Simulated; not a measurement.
**RbBi under changes of volume**

One of the cells (42.355 Å³/atom); the others are scaled copies at fixed shape and fractional positions:

```
CELL_PARAMETERS angstrom
4.68527 0.00000 0.00000
0.00000 4.68527 0.00000
0.00000 0.00000 3.85888
ATOMIC_POSITIONS crystal
Bi 0.00000 0.00000 0.00000
Rb 0.50000 0.50000 0.50000
```

The cell comes from a database or a generator and needn't be the stable form of this composition.

| Property | Result |
| --- | --- |
| Program | unnamed code |
| Functional | PBE |
| Potentials or basis | built-in PAW |
| Cutoff | 420 eV (not typed: the program's choice for these potentials) |
| k mesh | 6 × 6 × 7 |
| Occupations | fermi-dirac, width 0.05 eV |
| Spin | no spin polarisation |

```csv
volume (Å³/atom),energy over the lowest point (meV/atom),pressure (GPa)
39.813,3.30,0.7
40.660,0.67,0.3
41.507,0.00,0.0
42.355,?,?
43.202,3.73,-0.6
44.049,7.79,-0.9
44.896,13.10,-1.1
```

**Question.** What does the run at 42.355 Å³/atom give?

**Answer.** Energy over the lowest point 1.09 meV/atom; pressure -0.4 GPa.

Worked out: A Birch-Murnaghan fit of order 3 (a polynomial in V^(-2/3)) to the other rows has its minimum at 41.39 Å³/atom with B0 = V·E''(V) = 16.4 GPa and B' = 4.4 at fixed shape and positions, which overstates the stiffness. It gives 1.08 meV/atom at 42.355 Å³/atom, against the run's 1.09, and -dE/dV = -0.4 GPa, against -0.4.

Energies are extrapolated to zero smearing.

Time and hardware: 7 timed runs behind this (PBE single point; inputs of 2 atoms) took 1.4 to 1.6 s of wall time each (median 1.5 s), on 2 threads of Arm Neoverse V2. Launch command: `dft run input.yaml --threads 2 --pin off --max-ram 5120MiB --backend cpu --events-out ev --progress --plain --runs-dir out`. The hosts were shared, and the program was a development build.
